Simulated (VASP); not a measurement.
# KCaF3 in VASP: one cell, several levels of theory, part 2 of 2

VASP 6.6.1, plane waves, PAW.

**3. Single point with r2SCAN**

Contents of INCAR:

```
ENCUT = 520.000000
SIGMA = 0.010000
EDIFF = 1.00e-07
ALGO = Normal
METAGGA = R2SCAN
PREC = Accurate
IBRION = -1
ISIF = 2
ISMEAR = 0
NBANDS = 28
NELM = 120
NSW = 0
LASPH = .TRUE.
LCHARG = .TRUE.
LELF = .TRUE.
LWAVE = .FALSE.
LREAL = .FALSE.
```

Contents of KPOINTS:

```
KPOINTS created by Atomic Simulation Environment
0
Gamma
6 6 6
0 0 0
```

Contents of KPOINTS_OPT:

```
special points
4
Reciprocal
0.0000000000 0.0000000000 0.0000000000 1
0.0000000000 0.5000000000 0.0000000000 1
0.5000000000 0.5000000000 0.0000000000 1
0.5000000000 0.5000000000 0.5000000000 1
```

Contents of POSCAR:

```
K  Ca F
 1.0000000000000000
     4.4160245713319313    0.0000000000000000    0.0000000000000000
     0.0000000000000000    4.4160245713319313    0.0000000000000000
     0.0000000000000000    0.0000000000000000    4.4160245713319313
 K   Ca  F
   1   1   3
Cartesian
  2.2080122856659656  2.2080122856659656  2.2080122856659656
 -0.0000000000000000 -0.0000000000000000  0.0000000000000000
  0.0000000000000000  2.2080122856659656  0.0000000000000000
  0.0000000000000000 -0.0000000000000000  2.2080122856659656
  2.2080122856659656  0.0000000000000000  0.0000000000000000
```

Launch:

```bash
mpirun -np 1 vasp_std
```

Standard output, without the iteration lines:

```text
POSCAR found type information on POSCAR K CaF
 POSCAR found :  3 types and       5 ions
 -----------------------------------------------------------------------------
|                                                                             |
|                                                                             |
|     You enforced a specific xc type in the INCAR file but a different       |
|     I HOPE YOU KNOW WHAT YOU ARE DOING!                                     |
|                                                                             |
 -----------------------------------------------------------------------------

 LDA part: xc-table for (None), standard interpolation
 POSCAR, INCAR and KPOINTS ok, starting setup
 FFT: planning ... GRIDC
 FFT: planning ... GRID_SOFT
 FFT: planning ... GRID
 WAVECAR not read
 entering main loop
 Start KPOINTS_OPT (optional k-point list driver)
k-point batch [1-4\4]
```

OSZICAR:

```text
N       E                     dE             d eps       ncg     rms          rms(c)
DAV:   1     0.354435999120E+03    0.35444E+03   -0.21727E+04  1120   0.142E+03
DAV:   2    -0.295930872329E+02   -0.38403E+03   -0.37226E+03  1340   0.405E+02
DAV:   3    -0.528091897354E+02   -0.23216E+02   -0.23117E+02  1520   0.100E+02
DAV:   4    -0.548003407154E+02   -0.19912E+01   -0.19869E+01  2048   0.170E+01
DAV:   5    -0.548106023951E+02   -0.10262E-01   -0.10261E-01  1448   0.158E+00    0.903E+00
DAV:   6    -0.408926792906E+02    0.13918E+02   -0.54154E+00  1588   0.175E+01    0.335E+00
DAV:   7    -0.407574883740E+02    0.13519E+00   -0.15380E+00  1512   0.703E+00    0.257E+00
DAV:   8    -0.408022758783E+02   -0.44788E-01   -0.76235E-01  1560   0.643E+00    0.162E+00
DAV:   9    -0.407411012098E+02    0.61175E-01   -0.28210E-01  1528   0.309E+00    0.239E-01
DAV:  10    -0.407428189280E+02   -0.17177E-02   -0.20397E-02  1420   0.959E-01    0.261E-01
DAV:  11    -0.407420241330E+02    0.79479E-03   -0.88616E-03  1392   0.600E-01    0.626E-02
DAV:  12    -0.407420180393E+02    0.60937E-05   -0.71832E-04  1500   0.173E-01    0.319E-02
DAV:  13    -0.407420052515E+02    0.12788E-04   -0.50124E-05  1676   0.431E-02    0.138E-02
DAV:  14    -0.407420019020E+02    0.33494E-05   -0.49485E-06  1336   0.140E-02    0.655E-03
DAV:  15    -0.407420008571E+02    0.10449E-05   -0.47368E-06  1404   0.123E-02    0.870E-04
DAV:  16    -0.407420008136E+02    0.43461E-07   -0.15900E-07  1180   0.264E-03
   1 F= -.40742001E+02 E0= -.40742001E+02  d E =-.636262E-28
       N       E                     dE             ncg
DAV:   1     0.675542054393E+03   -0.37554E+04      224
DAV:   2    -0.891269231997E+03   -0.15668E+04      272
DAV:   3    -0.984188925827E+03   -0.92920E+02      288
DAV:   4    -0.990849792464E+03   -0.66609E+01      408
DAV:   5    -0.990886431428E+03   -0.36639E-01      284
DAV:   6    -0.990886937567E+03   -0.50614E-03      320
DAV:   7    -0.990886951749E+03   -0.14182E-04      320
DAV:   8    -0.990886952059E+03   -0.31012E-06      328
DAV:   9    -0.990886952062E+03   -0.35407E-08      204
```

OUTCAR, selected sections:

```text
k-points           NKPTS =     20   k-points in BZ     NKDIM =     20   number of bands    NBANDS=     28

   NELECT =      40.0000    total number of electrons

   dimension x,y,z NGX =    36 NGY =   36 NGZ =   36
   dimension x,y,z NGXF=    72 NGYF=   72 NGZF=   72

  energy-cutoff  :      520.00
  volume of cell :       86.12
      direct lattice vectors                 reciprocal lattice vectors
     4.416024571  0.000000000  0.000000000     0.226448015  0.000000000  0.000000000
     0.000000000  4.416024571  0.000000000     0.000000000  0.226448015  0.000000000
     0.000000000  0.000000000  4.416024571     0.000000000  0.000000000  0.226448015

 k-points in reciprocal lattice and weights: KPOINTS created by Atomic Simulation Env
   0.00000000  0.00000000  0.00000000       0.005
   0.16666667  0.00000000  0.00000000       0.028
   0.33333333  0.00000000  0.00000000       0.028
   0.50000000  0.00000000  0.00000000       0.014
   0.16666667  0.16666667  0.00000000       0.056
   0.33333333  0.16666667  0.00000000       0.111
   0.50000000  0.16666667  0.00000000       0.056
   0.33333333  0.33333333  0.00000000       0.056
[... 12 more k-points ...]

 E-fermi :  -2.9419

 k-point     1 :       0.0000    0.0000    0.0000
  band No.  band energies     occupation
      1     -39.4478      2.00000
      2     -30.5871      2.00000
      3     -23.3845      2.00000
      4     -23.2842      2.00000
      5     -23.2842      2.00000
      6     -19.7540      2.00000
      7     -19.7540      2.00000
      8     -19.7540      2.00000
      9     -13.2753      2.00000
     10     -13.2753      2.00000
     11     -13.2753      2.00000
     12      -3.8725      2.00000
     13      -3.8725      2.00000
     14      -3.8725      2.00000
     15      -3.4249      2.00000
     16      -3.4249      2.00000
     17      -3.4249      2.00000
     18      -3.1519      2.00000
     19      -3.1519      2.00000
     20      -3.1519      2.00000
     21       4.1127      0.00000
     22       6.8492      0.00000
     23       6.8492      0.00000
     24       6.8492      0.00000
     25       6.9249      0.00000
     26       6.9249      0.00000
     27       9.3830      0.00000
     28       9.3830      0.00000

 k-point     2 :       0.1667    0.0000    0.0000
  band No.  band energies     occupation
      1     -39.4460      2.00000
      2     -30.5861      2.00000
      3     -23.4491      2.00000
      4     -23.3369      2.00000
      5     -23.2833      2.00000
      6     -19.7525      2.00000
      7     -19.7525      2.00000
      8     -19.5628      2.00000
      9     -13.2806      2.00000
     10     -13.2731      2.00000
     11     -13.2731      2.00000
     12      -3.9694      2.00000
     13      -3.8613      2.00000
     14      -3.8613      2.00000
     15      -3.4680      2.00000
     16      -3.4680      2.00000
     17      -3.4573      2.00000
     18      -3.4011      2.00000
     19      -3.1738      2.00000
     20      -3.1738      2.00000
     21       4.4767      0.00000
     22       6.9358      0.00000
     23       7.0374      0.00000
     24       7.0374      0.00000
     25       7.0914      0.00000
     26       7.1162      0.00000
     27       9.3390      0.00000
     28       9.6631      0.00000

 k-point     3 :       0.3333    0.0000    0.0000
  band No.  band energies     occupation
      1     -39.4426      2.00000
      2     -30.5841      2.00000
      3     -23.6386      2.00000
      4     -23.3553      2.00000
      5     -23.2821      2.00000
      6     -19.7494      2.00000
      7     -19.7494      2.00000
      8     -19.2010      2.00000
      9     -13.2912      2.00000
     10     -13.2688      2.00000
     11     -13.2688      2.00000
     12      -4.2703      2.00000
     13      -3.8221      2.00000
     14      -3.8221      2.00000
     15      -3.7557      2.00000
     16      -3.5785      2.00000
     17      -3.5785      2.00000
     18      -3.5209      2.00000
     19      -3.2080      2.00000
     20      -3.2080      2.00000
     21       5.3917      0.00000
     22       7.1374      0.00000
     23       7.2537      0.00000
     24       7.4698      0.00000
     25       7.4698      0.00000
     26       7.5521      0.00000
     27       9.2091      0.00000
     28       9.5710      0.00000

 k-point     4 :       0.5000    0.0000    0.0000
  band No.  band energies     occupation
      1     -39.4408      2.00000
      2     -30.5830      2.00000
      3     -23.7293      2.00000
      4     -23.3590      2.00000
      5     -23.2822      2.00000
      6     -19.7480      2.00000
      7     -19.7480      2.00000
      8     -19.0273      2.00000
      9     -13.2965      2.00000
     10     -13.2666      2.00000
     11     -13.2666      2.00000
     12      -4.4778      2.00000
     13      -3.8616      2.00000
     14      -3.7733      2.00000
     15      -3.7733      2.00000
     16      -3.6654      2.00000
     17      -3.6654      2.00000
     18      -3.5521      2.00000
     19      -3.2216      2.00000
     20      -3.2216      2.00000
     21       6.2176      0.00000
     22       6.9219      0.00000
     23       7.2591      0.00000
     24       7.7404      0.00000
     25       7.7404      0.00000
     26       7.8184      0.00000
     27       9.1025      0.00000
     28       9.3312      0.00000

 k-point     5 :       0.1667    0.1667    0.0000
  band No.  band energies     occupation
      1     -39.4443      2.00000
      2     -30.5851      2.00000
      3     -23.4684      2.00000
      4     -23.4100      2.00000
      5     -23.3072      2.00000
      6     -19.7510      2.00000
      7     -19.5635      2.00000
      8     -19.5594      2.00000
      9     -13.2849      2.00000
     10     -13.2753      2.00000
     11     -13.2708      2.00000
     12      -4.0384      2.00000
     13      -3.8918      2.00000
     14      -3.8508      2.00000
     15      -3.6371      2.00000
     16      -3.5037      2.00000
     17      -3.4478      2.00000
     18      -3.4073      2.00000
     19      -3.3050      2.00000
     20      -3.2021      2.00000
     21       4.8155      0.00000
     22       7.0140      0.00000
     23       7.2028      0.00000
     24       7.2055      0.00000
     25       7.2751      0.00000
     26       7.2922      0.00000
     27       9.4305      0.00000
     28       9.7853      0.00000

[... the tables of k-points 6 to 20 left out ...]

  Total        0.2121911      0.2121911      0.2121911     -0.0000000     -0.0000000     -0.0000000
  in kB        3.9476920      3.9476920      3.9476920     -0.0000000     -0.0000000     -0.0000000
  external PRESSURE =       3.9476920 kB  Pullay stress =       0.0000000 kB

 POSITION                                       TOTAL-FORCE (eV/Angst)
 -----------------------------------------------------------------------------------
      2.20801      2.20801      2.20801         0.000000      0.000000      0.000000
      0.00000      0.00000      0.00000         0.000000      0.000000      0.000000
      0.00000      2.20801      0.00000         0.000000      0.000000      0.000000
      0.00000      0.00000      2.20801         0.000000      0.000000      0.000000
      2.20801      0.00000      0.00000         0.000000      0.000000      0.000000
 -----------------------------------------------------------------------------------
    total drift:                                0.000000      0.000000     -0.000000

  FREE ENERGIE OF THE ION-ELECTRON SYSTEM (eV)
  ---------------------------------------------------
  free  energy   TOTEN  =       -40.7420008136 eV

  energy  without entropy=      -40.7420008136  energy(sigma->0) =      -40.74200081
```

Hardware: 1 MPI rank of Intel Xeon Platinum 8488C, shared host.

The levels at the points of KPOINTS_OPT are read from vasprun.xml.

Near the gap, in eV above the top of the last filled band v; c is the band after it:

```csv
point,v−1,v,c,c+1
Γ,-0.14,-0.14,7.13,9.87
X,-0.21,-0.21,9.23,9.94
M,-0.40,-0.01,10.25,10.50
R,0.00,0.00,10.72,10.72
```

r2SCAN gives an indirect gap of 7.13 eV, from R to Γ; the least direct gap is 7.26 eV. The pressure is 0.39 GPa; the forces vanish within 0.01 eV/Å.

Density in a lattice plane of the grid's cell (edges 4.42 and 4.42 Å, at 0.000 of the third edge), which holds Ca and F.

Values in e/Å³, 12 rows by 12 columns:
```
 5.04  3.56  1.01  0.24  0.65  3.25  6.88  3.25  0.65  0.24  1.01  3.56
 1.60  1.01  0.27  0.10  0.22  0.60  0.94  0.60  0.22  0.10  0.27  1.01
 0.33  0.24  0.10  0.05  0.06  0.12  0.15  0.12  0.06  0.05  0.10  0.24
 1.02  0.65  0.22  0.06  0.03  0.03  0.03  0.03  0.03  0.06  0.22  0.65
 6.96  3.25  0.60  0.12  0.03  0.01  0.01  0.01  0.03  0.12  0.60  3.25
13.98  6.88  0.94  0.15  0.03  0.01  0.01  0.01  0.03  0.15  0.94  6.88
 6.96  3.25  0.60  0.12  0.03  0.01  0.01  0.01  0.03  0.12  0.60  3.25
 1.02  0.65  0.22  0.06  0.03  0.03  0.03  0.03  0.03  0.06  0.22  0.65
 0.33  0.24  0.10  0.05  0.06  0.12  0.15  0.12  0.06  0.05  0.10  0.24
 1.60  1.01  0.27  0.10  0.22  0.60  0.94  0.60  0.22  0.10  0.27  1.01
 5.04  3.56  1.01  0.24  0.65  3.25  6.88  3.25  0.65  0.24  1.01  3.56
 6.71  5.04  1.60  0.33  1.02  6.96 13.98  6.96  1.02  0.33  1.60  5.04
```
Columns run along the first of these edges and rows up along the second, over one cell in 12 and 12 even steps from the bottom left corner. Atoms in the plane (fractional): Ca at (1.00, 0.00), F at (1.00, 0.50), F at (0.50, 0.00).

ELF in the same plane.

Ten even steps from ' ' (0.00) to '@' (0.82):
```
****%%@@%%==  --%%@@@@%%##%%@@@@%%--  ==%%@@%%**
%%%%%%%%##::  ::##@@@@@@@@@@@@@@##::  ::##%%%%%%
%%%%%%##==..  ..++%%@@@@@@@@@@%%++..  ..==##%%%%
++++==::..      --**##%%%%%%##**--      ..::==++
                  ::==++++++==::                
======--::..        ..::::::..        ..::--====
@@@@%%##**==..                      ..==**##%%@@
@@@@@@@@%%**--..                  ..--**%%@@@@@@
##%%@@@@@@##++::                  ::++##@@@@@@%%
++##@@@@@@%%++--                  --++%%@@@@@@##
##%%@@@@@@##++::                  ::++##@@@@@@%%
@@@@@@@@%%**--..                  ..--**%%@@@@@@
@@@@%%##**==..                      ..==**##%%@@
======--::..        ..::::::..        ..::--====
                  ::==++++++==::                
++++==::..      --**##%%%%%%##**--      ..::==++
%%%%%%##==..  ..++%%@@@@@@@@@@%%++..  ..==##%%%%
%%%%%%%%##::  ::##@@@@@@@@@@@@@@##::  ::##%%%%%%
****%%@@%%==  --%%@@@@%%##%%@@@@%%--  ==%%@@%%**
==++##%%%%==  --%%@@@@##++##@@@@%%--  ==%%%%##++
```
Columns run along the first of these edges and rows up along the second, over one cell in 24 and 20 even steps from the bottom left corner. Atoms in the plane (fractional): Ca at (1.00, 0.00), F at (1.00, 0.50), F at (0.50, 0.00).

Both are smooth fields of the valence electrons: close to the nuclei they are not physical.

Maxima of ELF outside the ion cores: 0.83 in the shell around F, 0.6 Å from F.

**4. What came out**

The summary covers parts 1 to 2.

```
 level  gap (eV)  pressure (GPa)  unnamed: gap (eV)  unnamed: pressure (GPa)
   PBE      6.33            2.36              6.35                    2.15
r2SCAN      7.13            0.39              7.14                    0.00
```

**Reading.** The gap spans 6.33 eV (PBE) to 7.13 eV (r2SCAN). The pressure is highest with PBE (2.4 GPa) and lowest with r2SCAN (0.4 GPa), which orders the cells that they would relax to. The two programs agree on the gap within 0.03 eV, far less than the spread between functionals. Datasets and cutoffs are each program's own.

Wall times with 5 atoms in the input: PBE single point, 44 s; r2SCAN single point, 2.2 min. They ran on one MPI rank of Intel Xeon Platinum 8488C. Each time covers all that its run computed. The machines were shared, so the times are rough.
